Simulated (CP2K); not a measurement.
Runs of CP2K 2026.2 on SiC (Moissanite 3C). Symmetry: F-43m, No. 216, cubic system. Conventional cell: a = 4.358 Å, b = 4.358 Å, c = 4.358 Å, α = 90.00°, β = 90.00°, γ = 90.00°. Si (site symmetry -43m) has 4 C at 1.89 Å as nearest neighbours. Around C (site symmetry -43m) lie 4 Si at 1.89 Å. 

```csv
level,potentials or basis,smearing,EPS_DEFAULT,NGRIDS,points a segment of the path (NPOINTS),bands added on the path,CUTOFF of the grids,gap on the mesh (eV),pressure (GPa)
TB-mBJ,"POTENTIAL_UZH Si GTH-PBE-q4, C GTH-PBE-q4; TZVP-MOLOPT-PBE-GTH basis",fermi-dirac 0.01 eV,1.0E-9,5,8,6,675 Ry,1.99,-
PBEsol,"POTENTIAL_UZH Si GTH-PBE-q4, C GTH-PBE-q4; TZVP-MOLOPT-PBE-GTH basis",fermi-dirac 0.0259 eV,1.0E-9,4,8,4,450 Ry,1.41,(b)
LDA,"GTH_POTENTIALS Si GTH-PADE-q4, C GTH-PADE-q4; TZVP-MOLOPT-PBE-GTH basis",fermi-dirac 0.05 eV,1.0E-9,4,8,2,450 Ry,(a),-5.4
r2SCAN,"POTENTIAL_UZH Si GTH-SCAN-q4, C GTH-SCAN-q4; TZVP-MOLOPT-SCAN-GTH basis",fermi-dirac 0.1 eV,1.0E-10,4,6,6,675 Ry,1.76,-0.9
```

Alike in all rows: task band structure; no spin polarisation; cell as given; k mesh 10 × 10 × 10.

Problem. Estimate the missing entries.

Solution. (a) 1.52; (b) 1.7.

Caveats: the basis of atomic orbitals isn't converged, which shifts pressures, moduli and gaps; the potentials were made for another functional, which shifts forces and pressure (some runs); this is a model potential without an energy functional, so only levels have meaning (some runs).

Wall time of the runs with 2 atoms in the input: LDA band structure, 38 s; PBEsol band structure, 51 s; r2SCAN band structure, 90 s; TB-mBJ band structure, 2 min. They ran on one thread of Arm Neoverse V2. Launch command: `OMP_NUM_THREADS=1 cp2k.psmp -i sic_bands.inp -o sic_bands.out`. Each time covers all that its run computed. The hosts were shared, so the times are rough.
